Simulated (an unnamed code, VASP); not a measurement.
## Cross-check of WS2 between VASP and the unnamed code

One calculation is typed for both programs; each brings its own data sets and cutoff. How far apart do they land?

Program: the unnamed code. Level of theory: plane waves, with VASP 6.6.1 beside it; single point at PBE, single point at LDA and single point at r2SCAN. Results are calculated unless marked as measured.

## (1) Set-up

The cell holds 3 atoms: 2 S and 1 W. Its edges and angles: a = 3.180 Å, b = 3.180 Å, c = 18.125 Å, α = 90.0°, β = 90.0°, γ = 120.0°. It derives from WS2 (Tungstenite). As first built, before any earlier steps moved the atoms: kind sheets cut from a layered crystal; sheets 1. Vacuum lies along c.

Coordinates:

```
S W
1.0
     3.18000    0.00000    0.00000
    -1.59000    2.75396    0.00000
     0.00000    0.00000   18.12500
S W
2 1
Cartesian
  1.5900 0.9180 10.6250
  1.5900 0.9180 7.5000
  0.0000 1.8360 9.0625
```

## (2) VASP: single point, PBE

A single point gives forces, pressure and levels at one fixed geometry, so differences don't come from the geometry; what else differs is listed under the comparison.

Lines of VASP's logs that name or quote its potential files are left out.

The input, INCAR:

```
SYSTEM = WS2
PREC = Normal
ENCUT = 350
EDIFF = 1E-06
NELM = 120
ISMEAR = 0
SIGMA = 0.05
LREAL = .FALSE.
ALGO = Normal
GGA = PE
NBANDS = 15
LASPH = .TRUE.
LORBIT = 11
LWAVE = .FALSE.
LCHARG = .FALSE.
KPAR = 4
IDIPOL = 3
LDIPOL = .TRUE.
DIPOL = 0.5 0.5 0.5
LVHAR = .TRUE.
LVACPOTAV = .TRUE.
```

The input, POSCAR:

```
WS2
1.0
    3.1800000000      0.0000000000      0.0000000000
   -1.5900000000      2.7539607840      0.0000000000
    0.0000000000      0.0000000000     18.1250000000
S W
2 1
Direct
    0.6666666670      0.3333333330      0.5862068970
    0.6666666670      0.3333333330      0.4137931030
    0.3333333330      0.6666666670      0.5000000000
```

The input, KPOINTS:

```
Automatic mesh
0
Gamma
6 6 1
0 0 0
```

PAW data sets: S and W (PBE family, release 64).

Launch:

```sh
mpirun -np 4 vasp_std
```

Numbers of over 12 decimals in the logs are rounded to 6 here.

The log of the run:

```text
[banner, memory and clock lines left out]
running    4 mpi-ranks, on    1 nodes
 distrk:  each k-point on    1 cores,    4 groups
 distr:  one band on    1 cores,    1 groups

 POSCAR found type information on POSCAR S W
 POSCAR found :  2 types and       3 ions
 LDA part: xc-table for (Slater+PW92), standard interpolation
 POSCAR, INCAR and KPOINTS ok, starting setup
 FFT: planning ... GRIDC
 FFT: planning ... GRID_SOFT
 FFT: planning ... GRID
 WAVECAR not read
 entering main loop
       N       E                     dE             d eps       ncg     rms          rms(c)
DAV:   1     0.103227938577E+03    0.10323E+03   -0.52234E+03   210   0.661E+02
DAV:   2    -0.137063232381E+02   -0.11693E+03   -0.10572E+03   290   0.167E+02
DAV:   3    -0.249300711555E+02   -0.11224E+02   -0.11055E+02   287   0.607E+01
DAV:   4    -0.251737861718E+02   -0.24372E+00   -0.24220E+00   266   0.106E+01
DAV:   5    -0.251809992297E+02   -0.72131E-02   -0.72106E-02   273   0.174E+00    0.282E+01
DAV:   6    -0.239286659671E+02    0.12523E+01   -0.35114E+00   322   0.133E+01    0.123E+01
DAV:   7    -0.237905191859E+02    0.13815E+00   -0.10577E+00   273   0.828E+00    0.619E+00
DAV:   8    -0.237182356126E+02    0.72284E-01   -0.15706E-01   294   0.329E+00    0.899E-01
DAV:   9    -0.237164813648E+02    0.17542E-02   -0.25358E-02   287   0.111E+00    0.447E-01
DAV:  10    -0.237148543620E+02    0.16270E-02   -0.65589E-03   287   0.558E-01    0.213E-01
DAV:  11    -0.237147679899E+02    0.86372E-04   -0.49679E-04   280   0.180E-01    0.784E-02
DAV:  12    -0.237145782247E+02    0.18977E-03   -0.30089E-04   287   0.102E-01    0.326E-02
DAV:  13    -0.237146092462E+02   -0.31021E-04   -0.26716E-05   273   0.368E-02    0.206E-02
DAV:  14    -0.237147480338E+02   -0.13879E-03   -0.44989E-05   245   0.319E-02    0.250E-02
DAV:  15    -0.237147692308E+02   -0.21197E-04   -0.62709E-06   259   0.133E-02    0.709E-03
DAV:  16    -0.237148138189E+02   -0.44588E-04   -0.10302E-05   245   0.122E-02    0.623E-03
DAV:  17    -0.237148202873E+02   -0.64685E-05   -0.60441E-07   247   0.424E-03    0.305E-03
DAV:  18    -0.237148574114E+02   -0.37124E-04   -0.19157E-06   235   0.523E-03    0.282E-03
DAV:  19    -0.237148637552E+02   -0.63438E-05   -0.13767E-07   245   0.207E-03    0.972E-04
DAV:  20    -0.237148736792E+02   -0.99240E-05   -0.63775E-07   191   0.292E-03    0.165E-03
DAV:  21    -0.237148751483E+02   -0.14691E-05   -0.79472E-08   217   0.139E-03    0.528E-04
DAV:  22    -0.237148755535E+02   -0.40513E-06   -0.20386E-08   182   0.599E-04
|                                                                             |
|           W    W    AA    RRRRR   N    N  II  N    N   GGGG   !!!           |
|           W    W   A  A   R    R  NN   N  II  NN   N  G    G  !!!           |
|           W    W  A    A  R    R  N N  N  II  N N  N  G       !!!           |
|           W WW W  AAAAAA  RRRRR   N  N N  II  N  N N  G  GGG   !            |
|           WW  WW  A    A  R   R   N   NN  II  N   NN  G    G                |
|           W    W  A    A  R    R  N    N  II  N    N   GGGG   !!!           |
|                                                                             |
|     Did not find any points to average over, which means that no vacuum     |
|     field-free region was found. Please increase the size of  your cell     |
|     in the dimension of the dipole correction to obtain accurate            |
|     workfunction values.                                                    |
|                                                                             |

   1 F= -.23714876E+02 E0= -.23714876E+02  d E =-.334817E-11
```

OUTCAR, selected parts (step 2):

```text
ion  position               nearest neighbor table
   1  0.667  0.333  0.586-   3 2.41   3 2.41   3 2.41
   2  0.667  0.333  0.414-   3 2.41   3 2.41   3 2.41
   3  0.333  0.667  0.500-   1 2.41   2 2.41   1 2.41   2 2.41   1 2.41   2 2.41

  LATTYP: Found a hexagonal cell.
 ALAT       =     3.1800000000
 C/A-ratio  =     5.6996855346

 Subroutine GETGRP returns: Found 12 space group operations
 (whereof 12 operations were pure point group operations)

The static configuration has the point symmetry D_3h.

 Found      7 irreducible k-points:

   k-points           NKPTS =      7   k-points in BZ     NKDIM =      7   number of bands    NBANDS=     15

   dimension x,y,z NGX =    16 NGY =   16 NGZ =   84
   dimension x,y,z NGXF=    32 NGYF=   32 NGZF=  168

   ENCUT  =  350.0 eV  25.72 Ry    5.07 a.u.   4.85  4.85 27.65*2*pi/ulx,y,z

   NELECT =      18.0000    total number of electrons

 k-points in reciprocal lattice and weights: Automatic mesh
   0.00000000  0.00000000  0.00000000       0.028
   0.16666667 -0.00000000  0.00000000       0.167
   0.33333333  0.00000000  0.00000000       0.167
   0.50000000  0.00000000  0.00000000       0.083
   0.16666667  0.16666667  0.00000000       0.167
   0.33333333  0.16666667  0.00000000       0.333
   0.33333333  0.33333333  0.00000000       0.056

 dipolmoment           0.000000      0.000000      0.000000 electrons x Angstroem

 average (electrostatic) potential at core
       1 -93.3161       2 -93.3161       3 -47.5851

 E-fermi :  -1.6395

 k-point     1 :       0.0000    0.0000    0.0000
  band No.  band energies     occupation
    ...
      5      -4.7404      2.00000
      6      -3.9460      2.00000
      7      -3.4933      2.00000
      8      -3.4933      2.00000
      9      -1.9000      2.00000
     10       1.0420      0.00000
     11       1.0420      0.00000
     12       1.2102      0.00000
     13       1.2102      0.00000
     14       3.1366      0.00000
    ...

 k-point     2 :       0.1667   -0.0000    0.0000
  band No.  band energies     occupation
    ...
      5      -5.0197      2.00000
      6      -4.3161      2.00000
      7      -4.0924      2.00000
      8      -3.2519      2.00000
      9      -2.2261      2.00000
     10       0.5319      0.00000
     11       0.8799      0.00000
     12       0.9568      0.00000
     13       1.7456      0.00000
     14       3.8769      0.00000
    ...

 k-point     3 :       0.3333    0.0000    0.0000
  band No.  band energies     occupation
    ...
      5      -6.3620      2.00000
      6      -4.9472      2.00000
      7      -3.7650      2.00000
      8      -3.4821      2.00000
      9      -3.0615      2.00000
     10       0.6990      0.00000
     11       0.7443      0.00000
     12       1.8086      0.00000
     13       2.6235      0.00000
     14       4.8234      0.00000
    ...

  Total        0.1902686      0.1902686      0.4559000     -0.0000000     -0.0000000      0.0000000
  in kB        1.9205021      1.9205021      4.6016896     -0.0000000     -0.0000000      0.0000000
  external PRESSURE =       2.8142313 kB  Pullay stress =       0.0000000 kB

  energy-cutoff  :      350.00
  volume of cell :      158.73
      direct lattice vectors                 reciprocal lattice vectors
     3.180000000  0.000000000  0.000000000     0.314465409  0.181556688  0.000000000
    -1.590000000  2.753960784  0.000000000     0.000000000  0.363113377  0.000000000
     0.000000000  0.000000000 18.125000000     0.000000000  0.000000000  0.055172414

 POSITION                                       TOTAL-FORCE (eV/Angst)
 -----------------------------------------------------------------------------------
      1.59000      0.91799     10.62500         0.000000      0.000000      0.169967
      1.59000      0.91799      7.50000        -0.000000     -0.000000     -0.169967
     -0.00000      1.83597      9.06250         0.000000      0.000000      0.000000
 -----------------------------------------------------------------------------------
    total drift:                               -0.000002      0.000001      0.000000

  FREE ENERGIE OF THE ION-ELECTRON SYSTEM (eV)
  ---------------------------------------------------
  free  energy   TOTEN  =       -23.7148755535 eV

  energy  without entropy=      -23.7148755535  energy(sigma->0) =      -23.71487555

 vacuum level on the upper side and lower side of the slab         3.837         3.837

 total charge
# of ion       s       p       d       tot
------------------------------------------
    1        1.358   2.361   0.000   3.719
    2        1.358   2.361   0.000   3.719
    3        0.564   0.709   4.257   5.530
--------------------------------------------------
tot          3.281   5.430   4.257  12.968

[... 3 further parts left out ...]
```

This run has no spin polarisation, although W can carry a moment. The data set W keeps the semicore shell frozen, which is cheaper and a little less accurate.

## (3) the unnamed code: single point, PBE

The unnamed code runs on its default PAW (the set named soft_2) files.

The same cell, functional, mesh and smearing now go to the unnamed code, which takes its cutoff from its data sets.

The input, input.yaml:

```yaml
crystal:
  lattice:
    - [3.18, 0.0, 0.0]
    - [-1.59, 2.753960784, 0.0]
    - [0.0, 0.0, 18.125]
  atoms:
    - { symbol: S, position: [0.666666667, 0.333333333, 0.586206897] }
    - { symbol: S, position: [0.666666667, 0.333333333, 0.413793103] }
    - { symbol: W, position: [0.333333333, 0.666666667, 0.5] }
hamiltonian:
  xc: pbe
  pseudopotentials: { kind: paw }
kpoints:
  mp_grid: { grid: [6, 6, 1] }
scf:
  occupations: { method: gaussian, width: 0.05 }
  n_extra_bands: 4
efield:
  axis: 3
  dipole_correction: true
  ramp_width: 0.04
output:
  forces: true
  eigenvalues: true
```

Launch:

```sh
dft run input.yaml --threads 2 --pin off --max-ram 4608MiB --backend cpu --events-out ev --progress --plain --runs-dir out
```

The log of the run:

```text
scf.n_extra_bands = 4 over 13 filled bands (N_el = 26.0): the run solves 17 bands
Engine: dft, aarch64-unknown-linux-gnu
Pseudopotentials: kind: paw
Pseudopotential: S, paw, valence charge 6, recommended cutoff 420 eV (normal), S.paw
Pseudopotential: W, paw, valence charge 14, recommended cutoff 420 eV (normal), W.paw
Functional definition: PBE
  parameter kappa = 0.804
  parameter beta = 0.066725
  exchange = pbe_x(kappa = kappa, mu = beta*pi^2/3)
  correlation = pbe_c(beta = beta)
Crystal: 3 atoms, lattice volume = 158.731 Å³
Basis set: ecut = 420 eV, 3085 PW (Γ), exchange–correlation on 48×48×250 points (8 copies of the dense FFT grid, shifted against one another)
Bands: 17, of which v1, the nominal top of the filled ones, is band 13 counted from 1 (12 counted from 0)
Symmetry: 6 space group operations
k-points: 7 of 36 (time reversal used)
Non-local potential: S, projectors of the file, l = 0: 2, l = 1: 2, l = 2: 2
Non-local potential: W, projectors of the file, l = 0: 3, l = 1: 2, l = 2: 2, l = 3: 1
PAW form: soft (Blöchl's): semilocal exchange-correlation on the pseudo side does not see the compensation charge
PAW one-centre angular grid: S, 110 points (default); XC on 64 Gauss nodes
PAW one-centre angular grid: W, 590 points (default); XC on 64 Gauss nodes
Initial density: superposition of atomic densities (neutral atoms: chi_scale 0, normalization atom), corrected by the library's trained network
Initial wavefunctions: pseudopotential atomic-orbital guess
Functional: x = pbe(κ = 0.804, μ = 0.219515), c = pbe(β = 0.066725)
SCF iter   1: F=—  HF=-12191.426139 eV  |F-HF|=—  |Δ(HF+E_count)|=         —  Δρ=3.37e-3  dr2=2.27e-2  ethr=1.77e-3  p=0.000 e·Å  D=7.98e-15 V/Å  ΔV_dip=-0.00 eV  dr2_dipole=2.11e-7  V_vac-E_F(+/−)=5.13/5.13 eV  ⟨swp⟩=9.3  Hψ=868  notcnv=0
efield: sawtooth ramp at fractional position 0.9800 (placed from the atoms, in the widest stretch of the axis that holds none; the zero of the levels goes with the place), width 0.0400; the density the first Hamiltonian is built on has a dipole p = 0.000 e·Å; the dipole correction subtracts the counter field D = 7.98e-15 V/Å, which shifts the + side's vacuum level by -0.00 eV against the − side's; the planar-averaged density in the ramp window peaks in size at 5.1e-5 e/Å³
preconditioner: auto → none  [insulator: Δε(μ)=1.780 eV  Ē_g=8.718 eV  σ=0.050 eV  W_gap=1.00  n_scr=10 (ndim 8)  ℏωp=12.5 eV  f_vac=0.633  D(μ)=0.00/eV (n_scr^D=0)  ε∞_Penn≈3.1]
SCF iter   2: F=—  HF=-12191.438433 eV  |F-HF|=—  |Δ(HF+E_count)|=   1.23e-2  Δρ=3.53e-3  dr2=6.51e-2  ethr=8.72e-5  p=-0.000 e·Å  D=-3.47e-4 V/Å  ΔV_dip=0.01 eV  dr2_dipole=6.31e-6  V_vac-E_F(+/−)=4.69/4.68 eV  ⟨swp⟩=3.7  Hψ=331  notcnv=0
SCF iter   3: F=—  HF=-12191.429416 eV  |F-HF|=—  |Δ(HF+E_count)|=   9.02e-3  Δρ=1.27e-3  dr2=1.91e-3  ethr=8.72e-5  p=0.000 e·Å  D=3.94e-4 V/Å  ΔV_dip=-0.01 eV  dr2_dipole=6.60e-6  V_vac-E_F(+/−)=4.92/4.93 eV  ⟨swp⟩=2.4  Hψ=197  notcnv=0
SCF iter   4: F=—  HF=-12191.431339 eV  |F-HF|=—  |Δ(HF+E_count)|=   1.92e-3  Δρ=3.38e-4  dr2=1.13e-3  ethr=7.35e-6  p=-0.002 e·Å  D=-2.73e-3 V/Å  ΔV_dip=0.05 eV  dr2_dipole=3.43e-4  V_vac-E_F(+/−)=4.85/4.80 eV  ⟨swp⟩=2.1  Hψ=174  notcnv=0
SCF iter   5: F=—  HF=-12191.431271 eV  |F-HF|=—  |Δ(HF+E_count)|=   6.74e-5  Δρ=2.10e-4  dr2=2.65e-4  ethr=4.36e-6  p=0.001 e·Å  D=1.26e-3 V/Å  ΔV_dip=-0.02 eV  dr2_dipole=7.50e-5  V_vac-E_F(+/−)=4.81/4.83 eV  ⟨swp⟩=2.0  Hψ=143  notcnv=0
SCF iter   6: F=—  HF=-12191.431272 eV  |F-HF|=—  |Δ(HF+E_count)|=   5.29e-7  Δρ=7.48e-5  dr2=2.46e-5  ethr=1.02e-6  p=0.000 e·Å  D=3.85e-4 V/Å  ΔV_dip=-0.01 eV  dr2_dipole=6.91e-6  V_vac-E_F(+/−)=4.82/4.82 eV  ⟨swp⟩=1.9  Hψ=138  notcnv=0
SCF iter   7: F=—  HF=-12191.431153 eV  |F-HF|=—  |Δ(HF+E_count)|=   1.19e-4  Δρ=1.86e-5  dr2=7.03e-7  ethr=9.47e-8  p=0.000 e·Å  D=5.43e-5 V/Å  ΔV_dip=-0.00 eV  dr2_dipole=1.44e-7  V_vac-E_F(+/−)=4.82/4.82 eV  ⟨swp⟩=2.0  Hψ=166  notcnv=0
SCF iter   8: F=-12191.431153 eV  HF=-12191.431153 eV  |F-HF|=4.25e-8  |Δ(HF+E_count)|=   2.81e-7  Δρ=4.21e-6  dr2=1.64e-8  ethr=3.85e-10  p=0.000 e·Å  D=3.09e-6 V/Å  ΔV_dip=-0.00 eV  dr2_dipole=1.71e-10  V_vac-E_F(+/−)=4.82/4.82 eV  ⟨swp⟩=6.1  Hψ=753  notcnv=0
SCF 1 converged in 8 iterations: F = -12191.431153 eV  dr2 = 1.64e-8
  greatest PAW one-centre occupation: 1.000 electrons in one spin orbital (limit 2), on the W atom at site 2 (counted from 0), in its partial waves of l = 0
SCF converged after 8 iterations
Free energy (F): -12191.431153 eV
Harris-Foulkes:  -12191.431153 eV  (|F-HF|=4.25e-8)
Internal energy: -12191.431153 eV  (E = F + TS)
E sigma→0 (E₀):  -12191.431153 eV
Fermi energy:    0.818822 eV
Dipole field:    D = -0.000017 V/Å  (p = -0.000015 e·Å, saw-weighted, corrected)
Work function:   Φ+ = 4.8188 eV   Φ− = 4.8185 eV
Levels:          The Fermi level and band energies are counted from a zero that moves with the ramp; work functions are not
--- Per-component energies (eV) ---
  E_band       = -476.193031
  E_kinetic    = 665.961960
  E_local      = -13714.687638  (includes V_loc(G=0)·N_el)
  E_nonlocal   = 57.290737
  E_hartree    = 6532.538581
  E_xc         = -461.970168
  E_vxc        = -414.756418  (∫ρ·V_xc dr)
  E_paw        = -9763.120415  (= ΣΔE_a)
  E_vpaw       = -135.083509  (= ΣTr[D̂ρ^β])
  E_aug_tail   = -0.000060  (compensation charges beyond the density's cutoff)
  E_efield     = 0.000000  (sawtooth field / dipole correction)
  E_vefield    = 0.000000  (∫n·V_field dr)
  E_ewald      = 4492.555850
  E_smearing   = -0.000000  (= −TS)
  E_closure    = -0.000000  (closes the sum)
  Σ components = -12191.431153   (vs F -12191.431153, Δ=0.00e0)
--- Forces (eV/Å), atoms counted from 1 ---
  atom   1  S      0.00000000     0.00000000     0.22822504
  atom   2  S     -0.00000000    -0.00000000    -0.22824468
  atom   3  W     -0.00000000    -0.00000000     0.00002655
  max |Σ_I F_I| component: 6.91e-6 eV/Å
--- Band table (eV; the first three rows and the last of 7) ---
  k-point 0: bands = [... 9 lower, -2.1756, -1.7271, -1.7271, -0.1050, 2.8151, 2.8151, 2.9885, 2.9885]
  k-point 1: bands = [... 9 lower, -2.5475, -2.3265, -1.4750, -0.4338, 2.3107, 2.6604, 2.7335, 3.5275]
  k-point 2: bands = [... 9 lower, -3.1811, -1.9788, -1.7162, -1.2792, 2.4953, 2.5348, 3.5737, 4.4188]
  k-point 6: bands = [... 9 lower, -3.9774, -3.3210, -2.4371, -0.0873, 1.7249, 3.2951, 3.9883, 5.4846]
```

The job ended after 3.9 s (2 threads of Arm Neoverse N1, shared host; peak memory 0.34 GiB; 5.3 s of CPU time).

Reading the cycles: dr2 is the Hartree energy of the density residual (eV), the measure of convergence; HF is the Harris–Foulkes estimate of the energy, which meets the free energy F at convergence.

## (4) Comparison

Known differences besides the PAW data sets themselves: the data sets hold 26 valence electrons in the unnamed code (default PAW (the set named soft_2) files) and 18 in VASP; the cutoff is 420 eV in the unnamed code and 350 eV in VASP (PREC = Normal). Total energies have different zeros and are not compared.

Both answers:

```
              quantity  unnamed  VASP  difference
gap on the k mesh (eV)   1.812  1.805      +0.007
```

Forces (eV/Å; atoms numbered as in POSCAR):

```
atom       unnamed x, y, z          VASP x, y, z
  S1   0.000, 0.000, 0.228   0.000, 0.000, 0.170
  S2  0.000, 0.000, -0.228  0.000, 0.000, -0.170
  W3   0.000, 0.000, 0.000   0.000, 0.000, 0.000
```

The forces differ by 27 meV/Å r.m.s., which is 34.3 % of the r.m.s. force of 0.08 eV/Å (both taken over all components).

## (5) Looking for the cause

The difference is large enough to ask for its cause, so further runs change the set-up of one program at a time, as the table lists.

```
                                        run  r.m.s. force difference (meV/Å)
                                   as above                               27
   unnamed's larger PAW set (cutoff 880 eV)                               31
norm-conserving potentials (cutoff 1007 eV)                               30
```

Wall times of the further runs, in the table's order: the unnamed code 13 s and the unnamed code 11 s, on 2 threads of Arm Neoverse N1, shared host.

(Continued in part 2 of 2.)

[Lines on the potential files, build, host, timing and source positions are cut from VASP's logs without a mark.]

[Logs are printed without paths, hosts, clocks, repeated set-up lines and the standing remarks that a program may print on its own settings, such as how far it seeks lower states.]

[Hosts, paths, dates, database ids (printed as entryN), source tags and the programs' standing remarks are cut or masked in the printed files.]
